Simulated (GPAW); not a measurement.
A run of GPAW 26.7.0:

The input POSCAR:

```
LiSi
1.0
    0.0000000000      3.1106050000      3.1106050000
    3.1106050000      0.0000000000      3.1106050000
    3.1106050000      3.1106050000      0.0000000000
Si Li
2 2
Direct
    0.5000000000      0.5000000000      0.5000000000
    0.7500000000      0.7500000000      0.7500000000
    0.2500000000      0.2500000000      0.2500000000
    0.0000000000      0.0000000000      0.0000000000
```

Potentials or basis: GPAW PAW data sets (gpaw-data 1.2.1), pw.

Launch:

```bash
$ OMP_NUM_THREADS=1 gpaw run POSCAR -p 'mode=PW(800),xc=PBE,kpts={size:(7,7,7),gamma:True},occupations={name:fermi-dirac,width:0.05},nbands=15,convergence={density:1e-05,energy:1e-05},maxiter=150,txt=gpaw.txt' --properties efs -w gs.gpw
```

Hardware: 1 thread of AMD EPYC 7B13 (Zen 3) (shared host).

Q: Estimate the wall time of this run.

A: Run time: 13 s on 1 thread of AMD EPYC 7B13 (Zen 3) (shared host), peak memory 0.19 GiB. Counts: scf iterations 8, plane waves 3119, bands 15, k points 20.
